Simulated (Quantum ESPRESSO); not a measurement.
# GaAs (Pmm2) in Quantum ESPRESSO: convergence with k mesh

Aim: find how far k mesh must go before the results for GaAs settle, at PBE. This setting moves, with any that are tied to it; all else stays.

Everything below comes from runs of Quantum ESPRESSO 7.5. Logs are shortened: lines on timing, memory, paths and dates and some standing lists are left out, and cuts for length are marked.

**1. The crystal as given**

The structure is orthorhombic, space group Pmm2 (No. 25). The conventional cell has a = 2.675 Å, b = 5.269 Å, c = 2.822 Å, α = 90.00°, β = 90.00°, γ = 90.00°. As (site symmetry mm2) is surrounded by 4 As at 2.68 to 2.82 Å and 2 Ga at 2.82 Å. Ga (site symmetry mm2) has 4 Ga at 2.68 to 2.82 Å and 2 As at 2.82 Å as nearest neighbours.

Measurements of this composition are mostly on another form, of space group No. 216.

**2. With k mesh 2 × 1 × 1**

File pw.in:

```
&CONTROL
  calculation = 'scf'
  prefix = 'pwscf'
  outdir = './tmp'
  pseudo_dir = './pseudo'
  tprnfor = .true.
  tstress = .true.
  disk_io = 'nowf'
/
&SYSTEM
  ibrav = 0
  nat = 2
  ntyp = 2
  ecutwfc = 84
  nbnd = 21
  occupations = 'smearing'
  smearing = 'fd'
  degauss = 0.00734986
/
&ELECTRONS
  conv_thr = 4d-10
  electron_maxstep = 120
  mixing_beta = 0.5
/
ATOMIC_SPECIES
As    74.9216 As.upf
Ga    69.7230 Ga.upf
CELL_PARAMETERS angstrom
   2.6750630000    0.0000000000    0.0000000000
   0.0000000000    5.2694780000    0.0000000000
   0.0000000000    0.0000000000    2.8221000000
ATOMIC_POSITIONS crystal
As     0.0000000000    0.0000000000    0.0006130000
Ga     0.0000000000    0.5000000000    0.6493870000
K_POINTS automatic
2 1 1 0 0 0
```

Potentials or basis: PseudoDojo 0.4.1 SR PBE standard.

Command:

```console
> OMP_NUM_THREADS=1 pw.x -in pw.in > pw.out
```

pw.out:

```text
This program is part of the open-source Quantum ESPRESSO suite
     for quantum simulation of materials; please cite
[... 9 lines left out ...]
     --------------------
     sticks:   dense  smooth     PW     G-vecs:    dense   smooth      PW
     Sum        1343    1343    385                27905    27905    4261

     Using Slab Decomposition

     bravais-lattice index     =            0
     lattice parameter (alat)  =       5.0551  a.u.
     unit-cell volume          =     268.4545 (a.u.)^3
     number of atoms/cell      =            2
     number of atomic types    =            2
     number of electrons       =        28.00
     number of Kohn-Sham states=           21
     kinetic-energy cutoff     =      84.0000  Ry
     charge density cutoff     =     336.0000  Ry
     scf convergence threshold =      4.0E-10
     mixing beta               =       0.5000
     number of iterations used =            8  plain     mixing
     Exchange-correlation= PBE
                           (   1   4   3   4   0   0   0)

     celldm(1)=   5.055136  celldm(2)=   0.000000  celldm(3)=   0.000000
     celldm(4)=   0.000000  celldm(5)=   0.000000  celldm(6)=   0.000000

     crystal axes: (cart. coord. in units of alat)
               a(1) = (   1.000000   0.000000   0.000000 )
               a(2) = (   0.000000   1.969852   0.000000 )
               a(3) = (   0.000000   0.000000   1.054966 )

     reciprocal axes: (cart. coord. in units 2 pi/alat)
               b(1) = (  1.000000  0.000000  0.000000 )
               b(2) = (  0.000000  0.507652  0.000000 )
               b(3) = (  0.000000  0.000000  0.947898 )

     PseudoPot. # 1 for As read from file:
     As.upf
     Pseudo is Norm-conserving + core correction, Zval = 15.0
     Generated using ONCVPSP code by D. R. Hamann
     Using radial grid of 1358 points,  6 beta functions with:
                l(1) =   0
                l(2) =   0
                l(3) =   1
                l(4) =   1
                l(5) =   2
                l(6) =   2

     PseudoPot. # 2 for Ga read from file:
     Ga.upf
     Pseudo is Norm-conserving + core correction, Zval = 13.0
     Generated using ONCVPSP code by D. R. Hamann
     Using radial grid of 1902 points,  6 beta functions with:
                l(1) =   0
                l(2) =   0
                l(3) =   1
                l(4) =   1
                l(5) =   2
                l(6) =   2

     atomic species   valence    mass     pseudopotential
     As               15.00    74.92160     As( 1.00)
     Ga               13.00    69.72300     Ga( 1.00)

      4 Sym. Ops. (no inversion) found

   Cartesian axes

     site n.     atom                  positions (alat units)
         1        As     tau(   1) = (   0.0000000   0.0000000   0.0006467  )
         2        Ga     tau(   2) = (   0.0000000   0.9849260   0.6850811  )

     number of k points=     2  Fermi-Dirac smearing, width (Ry)=  0.0073
                       cart. coord. in units 2pi/alat
        k(    1) = (   0.0000000   0.0000000   0.0000000), wk =   1.0000000
        k(    2) = (  -0.5000000   0.0000000   0.0000000), wk =   1.0000000

     Dense  grid:    27905 G-vectors     FFT dimensions: (  30,  60,  32)

     Initial potential from superposition of free atoms

     starting charge      27.9971, renormalised to      28.0000
     Starting wfcs are   18 randomized atomic wfcs +    3 random wfcs

     Self-consistent Calculation

     iteration #  1     ecut=    84.00 Ry     beta= 0.50
     Davidson diagonalization with overlap
     ethr =  1.00E-02,  avg # of iterations =  5.0

     total energy              =    -365.40736601 Ry
     estimated scf accuracy    <       0.29133142 Ry

     iteration #  2     ecut=    84.00 Ry     beta= 0.50
     Davidson diagonalization with overlap
     ethr =  1.04E-03,  avg # of iterations =  2.0

     total energy              =    -365.45505340 Ry
     estimated scf accuracy    <       0.00989881 Ry

     iteration #  3     ecut=    84.00 Ry     beta= 0.50
     Davidson diagonalization with overlap
     ethr =  3.54E-05,  avg # of iterations =  6.5

     total energy              =    -365.45626123 Ry
     estimated scf accuracy    <       0.00094551 Ry

     iteration #  4     ecut=    84.00 Ry     beta= 0.50
     Davidson diagonalization with overlap
     ethr =  3.38E-06,  avg # of iterations =  2.0

     total energy              =    -365.45630750 Ry
     estimated scf accuracy    <       0.00057332 Ry

     iteration #  5     ecut=    84.00 Ry     beta= 0.50
     Davidson diagonalization with overlap
     ethr =  2.05E-06,  avg # of iterations =  2.0

     total energy              =    -365.45639013 Ry
     estimated scf accuracy    <       0.00055266 Ry

     iteration #  6     ecut=    84.00 Ry     beta= 0.50
     Davidson diagonalization with overlap
     ethr =  1.97E-06,  avg # of iterations =  1.5

     total energy              =    -365.45652293 Ry
     estimated scf accuracy    <       0.00001233 Ry

     iteration #  7     ecut=    84.00 Ry     beta= 0.50
     Davidson diagonalization with overlap
     ethr =  4.40E-08,  avg # of iterations =  2.0

     total energy              =    -365.45652495 Ry
     estimated scf accuracy    <       0.00000013 Ry

     iteration #  8     ecut=    84.00 Ry     beta= 0.50
     Davidson diagonalization with overlap
     ethr =  4.52E-10,  avg # of iterations =  3.0

     total energy              =    -365.45652497 Ry
     estimated scf accuracy    <       0.00000003 Ry

     iteration #  9     ecut=    84.00 Ry     beta= 0.50
     Davidson diagonalization with overlap
     ethr =  9.16E-11,  avg # of iterations =  2.0

     total energy              =    -365.45652497 Ry
     estimated scf accuracy    <          4.5E-10 Ry

     iteration # 10     ecut=    84.00 Ry     beta= 0.50
     Davidson diagonalization with overlap
     ethr =  1.62E-12,  avg # of iterations =  3.5

     End of self-consistent calculation

          k = 0.0000 0.0000 0.0000 (  3517 PWs)   bands (ev):

   -28.8206 -28.6824 -28.4025 -28.1144 -28.1137  -5.1893  -1.3756  -1.1713
    -1.1541  -0.9077  -0.7862   4.8020   5.0198  11.9674  13.9295  17.1952
    18.1506  19.7654  23.0932  23.1592  24.6991

          k =-0.5000 0.0000 0.0000 (  3486 PWs)   bands (ev):

   -28.7755 -28.7111 -28.3999 -28.1453 -28.0534  -2.0435  -1.2774  -1.1442
    -1.1316  -0.9513  -0.5949   2.6671   7.7134   9.6650  11.2039  14.1993
    14.2554  21.2575  21.3616  23.1973  23.6651

     the Fermi energy is    11.5856 ev

!    total energy              =    -365.45652497 Ry
     estimated scf accuracy    <          1.1E-10 Ry
     smearing contrib. (-TS)   =      -0.00152621 Ry
     internal energy E=F+TS    =    -365.45499877 Ry

     The total energy is F=E-TS. E is the sum of the following terms:
     one-electron contribution =    -154.46521127 Ry
     hartree contribution      =      97.10200333 Ry
     xc contribution           =     -89.27478076 Ry
     ewald contribution        =    -218.81701006 Ry

     convergence has been achieved in  10 iterations

     Forces acting on atoms (cartesian axes, Ry/au):

     atom    1 type  1   force =     0.00000000    0.00000000    0.00006419
     atom    2 type  2   force =     0.00000000    0.00000000   -0.00006419

     Total force =     0.000091     Total SCF correction =     0.000010
     SCF correction compared to forces is large: reduce conv_thr to get better values

     Computing stress (Cartesian axis) and pressure

          total   stress  (Ry/bohr**3)                   (kbar)     P=     -239.88
   0.00239749   0.00000000   0.00000000          352.68        0.00        0.00
   0.00000000   0.00234273   0.00000000            0.00      344.63        0.00
   0.00000000   0.00000000  -0.00963220            0.00        0.00    -1416.95

=------------------------------------------------------------------------------=
   JOB DONE.
=------------------------------------------------------------------------------=
```

Wall time 2.1 s (1 thread of Arm Neoverse V2, shared host); peak memory 0.05 GiB.

Results:

```yaml
Free_energy: -4972.2893 eV
Pressure: -24.0 GPa
Band_gap_on_the_k_mesh: none (metal or under the smearing width)
```

**3. With k mesh 3 × 2 × 3**

Changes to pw.in since step 2:

```diff
@@ -35,2 +35,2 @@
 K_POINTS automatic
-2 1 1 0 0 0
+3 2 3 0 0 0
```

Potentials or basis: PseudoDojo 0.4.1 SR PBE standard.

Command:

```console
> OMP_NUM_THREADS=1 pw.x -in pw.in > pw.out
```

It took 6.4 s on 1 thread of Arm Neoverse V2, shared host; peak memory 0.06 GiB.

What came out:

| Quantity | Value |
| --- | --- |
| Free energy | -4967.0096 eV |
| Pressure | -1.2 GPa |
| Largest force | 0.188 eV/Å |
| Band gap on the k mesh | none (metal or under the smearing width) |

**4. With k mesh 4 × 2 × 4**

Changes to pw.in since step 3:

```diff
@@ -35,2 +35,2 @@
 K_POINTS automatic
-3 2 3 0 0 0
+4 2 4 0 0 0
```

Command:

```console
> OMP_NUM_THREADS=1 pw.x -in pw.in > pw.out
```

Wall time 12 s (1 thread of Arm Neoverse V2, shared host); peak memory 0.07 GiB.

What came out:

```yaml
Free_energy: -4966.7344 eV
Pressure: -0.1 GPa
Largest_force: 0.136 eV/Å
Band_gap_on_the_k_mesh: none (metal or under the smearing width)
```

**5. With k mesh 6 × 3 × 5**

Changes to pw.in since step 4:

```diff
@@ -35,2 +35,2 @@
 K_POINTS automatic
-4 2 4 0 0 0
+6 3 5 0 0 0
```

Command:

```console
> OMP_NUM_THREADS=1 pw.x -in pw.in > pw.out
```

Run time: 17 s. Hardware: 1 thread of Arm Neoverse V2, shared host; peak memory 0.08 GiB.

Results:

- Free energy: -4966.9831 eV
- Pressure: 0.1 GPa
- Largest force: 0.011 eV/Å
- Band gap on the k mesh: none (metal or under the smearing width)

**6. With k mesh 8 × 4 × 7**

Changes to pw.in since step 5:

```diff
@@ -35,2 +35,2 @@
 K_POINTS automatic
-6 3 5 0 0 0
+8 4 7 0 0 0
```

Potentials or basis: PseudoDojo 0.4.1 SR PBE standard.

Command:

```console
> OMP_NUM_THREADS=1 pw.x -in pw.in > pw.out
```

Run time: 43 s. Hardware: 1 thread of Arm Neoverse V2, shared host; peak memory 0.12 GiB.

Results (log left out):

| Quantity | Value |
| --- | --- |
| Free energy | -4966.9598 eV |
| Pressure | -0.1 GPa |
| Largest force | 0.024 eV/Å |
| Band gap on the k mesh | none (metal or under the smearing width) |

**7. With k mesh 9 × 4 × 8**

Changes to pw.in since step 6:

```diff
@@ -35,2 +35,2 @@
 K_POINTS automatic
-8 4 7 0 0 0
+9 4 8 0 0 0
```

Command:

```console
> OMP_NUM_THREADS=1 pw.x -in pw.in > pw.out
```

Wall time 54 s (1 thread of Arm Neoverse V2, shared host); peak memory 0.13 GiB.

Results (log left out):

* Free energy: -4966.9529 eV
* Pressure: 0.0 GPa
* Largest force: 0.034 eV/Å
* Band gap on the k mesh: none (metal or under the smearing width)

**8. With k mesh 10 × 5 × 9**

Changes to pw.in since step 7:

```diff
@@ -35,2 +35,2 @@
 K_POINTS automatic
-9 4 8 0 0 0
+10 5 9 0 0 0
```

Command:

```console
> OMP_NUM_THREADS=1 pw.x -in pw.in > pw.out
```

Run time: 58 s. Hardware: 1 thread of Arm Neoverse V2, shared host; peak memory 0.15 GiB.

Results (log left out):

```
Free energy            : -4966.9935 eV
Pressure               : 0.0 GPa
Largest force          : 0.056 eV/Å
Band gap on the k mesh : none (metal or under the smearing width)
```

**9. With k mesh 12 × 6 × 11**

Changes to pw.in since step 8:

```diff
@@ -35,2 +35,2 @@
 K_POINTS automatic
-10 5 9 0 0 0
+12 6 11 0 0 0
```

Potentials or basis: PseudoDojo 0.4.1 SR PBE standard.

Command:

```console
> OMP_NUM_THREADS=1 pw.x -in pw.in > pw.out
```

Run time: 2 min. Hardware: 1 thread of Arm Neoverse V2, shared host; peak memory 0.24 GiB.

Results (log left out):

| Quantity | Value |
| --- | --- |
| Free energy | -4966.9779 eV |
| Pressure | 0.1 GPa |
| Largest force | 0.054 eV/Å |
| Band gap on the k mesh | none (metal or under the smearing width) |

**10. With k mesh 14 × 7 × 13**

Changes to pw.in since step 9:

```diff
@@ -35,2 +35,2 @@
 K_POINTS automatic
-12 6 11 0 0 0
+14 7 13 0 0 0
```

Command:

```console
> OMP_NUM_THREADS=1 pw.x -in pw.in > pw.out
```

Wall time 2.6 min (1 thread of Arm Neoverse V2, shared host); peak memory 0.3 GiB.

It converged, with:

| Item | Value |
| --- | --- |
| Free energy | -4966.9824 eV |
| Pressure | 0.0 GPa |
| Largest force | 0.043 eV/Å |
| Band gap on the k mesh | none (metal or under the smearing width) |

**11. Result**

```
     k mesh  energy less the tightest run, at zero smearing (meV/atom)  pressure (GPa)  largest force (eV/Å)  SCF cycles  CPU time (s)  peak memory (GiB)
  2 × 1 × 1                                                   -2656.58          -23.99                 0.002          10           2.1               0.05
  3 × 2 × 3                                                     -11.68           -1.16                 0.188          10           6.4               0.06
  4 × 2 × 4                                                     125.10           -0.10                 0.136           8            12               0.07
  6 × 3 × 5                                                       3.46            0.12                 0.011           9            17               0.08
  8 × 4 × 7                                                      12.72           -0.08                 0.024           9            43               0.12
  9 × 4 × 8                                                      17.91           -0.01                 0.034           9            54               0.13
 10 × 5 × 9                                                      -6.51           -0.03                 0.056           8            58               0.15
12 × 6 × 11                                                       2.13            0.06                 0.054           9           120               0.24
14 × 7 × 13                                                       0.00            0.03                 0.043           9           150                0.3
```

Against the tightest run, the pressure stays within 0.1 GPa from 9 × 4 × 8 on. Not settled before the last step: the energy (to 1 meV/atom), the largest force (to 0.005 eV/Å). Meshes of other sizes hit other points, so gaps and Fermi surfaces needn't settle smoothly. The tightest run that finished is the yardstick and may itself not be fully converged.
